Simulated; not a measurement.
**BeNi: levels with and without spin–orbit coupling**

```
CELL_PARAMETERS angstrom
2.58700 0.00000 0.00000
0.00000 2.58700 0.00000
0.00000 0.00000 2.58700
ATOMIC_POSITIONS crystal
Be 0.00000 0.00000 0.00000
Ni 0.50000 0.50000 0.50000
```

Atoms are numbered in the order listed.

Structure from Materials Project entry mp-1033 (possibly hypothetical), not relaxed further.

Spin polarisation is left out, and whether a magnetic state lies lower isn't shown here.

All numbers are computed: DFT, PBEsol, all-electron LAPW, scalar-relativistic; DFT, PBEsol, all-electron LAPW, Dirac equation with spin-orbit coupling.

Settings: a Γ-centred 14×14×14 k mesh, Fermi–Dirac smearing of 0.03 eV, basis error target 0.5 meV/atom, no spin polarisation.

Levels between -6 and 4 eV, each run counted from its own valence-band top where it has a gap, else its Fermi level. Scalar levels are listed once for both spins; with the coupling every spinor state is counted. Levels near the edges of the range can cross them.

Question: At Γ (0.000, 0.000, 0.000) the scalar-relativistic levels are -3.67 (×2), -1.32 (×3). What are they with spin–orbit coupling?

Answer: -3.68 (×4), -1.37 (×4), -1.22 (×2).

Question: At R (0.500, 0.500, 0.500) the scalar-relativistic levels are -4.71 (×3), -0.69 (×2). What are they with spin–orbit coupling?

Answer: -4.75 (×4), -4.67 (×2), -0.70 (×4).

Question: At X (0.000, 0.500, 0.000) the scalar-relativistic levels are -4.99, -3.24, -2.37 (×2), -1.23, 0.01. What are they with spin–orbit coupling?

Answer: -5.00 (×2), -3.25 (×2), -2.43 (×2), -2.34 (×2), -1.23 (×2), 0.01 (×2).

Run times: of two timed runs behind this (inputs of 2 atoms), the shorter took 16 s of wall time and the longer 72 s, on one thread of Arm Neoverse V2 (where recorded). Launch command: `dft run input.yaml --threads 1 --pin off --max-ram 2048MiB --backend cpu --events-out ev --progress --plain --runs-dir out`. Some hosts were shared, so the times are rough. The program was a development build.
